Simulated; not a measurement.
## Zr$_{3}$Cu: what symmetry allows forces and stress to be

```xyz
4
Lattice="4.3115 0.0000 0.0000 0.0000 4.3115 0.0000 0.0000 0.0000 4.3115" Properties=species:S:1:pos:R:3 pbc="T T T"
Zr    2.1558    2.1558    0.0000
Zr    2.1558    0.0000    2.1558
Zr    0.0000    2.1558    2.1558
Cu    0.0000    0.0000    0.0900
```

These are results of DFT PBE, scalar-relativistic, plane waves, PAW, not measurements.

Cutoff 420 eV; k points 8×8×8 on the computed 4-atom cell (Γ-centred); Gaussian smearing, width 0.10 eV; no spin polarisation.

This distorted cell has space group P4mm, with 8 operations.

Task: Without a calculation: in which directions can each atom feel a force?

Result: A force must be left unchanged by every operation that keeps its atom in place, so it lies in the space that those operations leave fixed. Atoms that the group maps onto each other feel forces of one size.
| atom | site symmetry | operations at the site | equivalent to atom | allowed force (Cartesian) |
| --- | --- | --- | --- | --- |
| Zr1 | 4mm | 8 | 1 | along (0.00, 0.00, 1.00) |
| Zr2 | 2mm. | 4 | 2 | along (0.00, 0.00, 1.00) |
| Zr3 | 2mm. | 4 | 2 | along (0.00, 0.00, 1.00) |
| Cu4 | 4mm | 8 | 4 | along (0.00, 0.00, 1.00) |

That leaves 3 independent force components of 12, tied by 1 condition that the forces sum to zero, so 2 remain. A relaxation in this cell that keeps the symmetry moves the atoms in these directions alone.

Task: And the stress tensor?

Result: It must be invariant under the point group, which leaves 2 independent components: yz, xz, xy vanish; xx = yy.

Task: Do the computed values obey this?

Result: Yes. Forces (eV/Å):
```
Zr1  0.000  0.000  0.062
Zr2  0.000  0.000  0.086
Zr3  0.000  0.000  0.086
Cu4  0.000  0.000 -0.233
```

Stress (GPa, compression positive, xx yy zz yz xz xy): 0.17 0.17 0.13 0.00 0.00 0.00. The program imposes the same operations on density, forces and stress, so this confirms the analysis and is no independent test of the calculation.

The PBE single point behind this (4 atoms in its input) took 7.6 s of wall time on one thread (processor not recorded). The program was a development build.
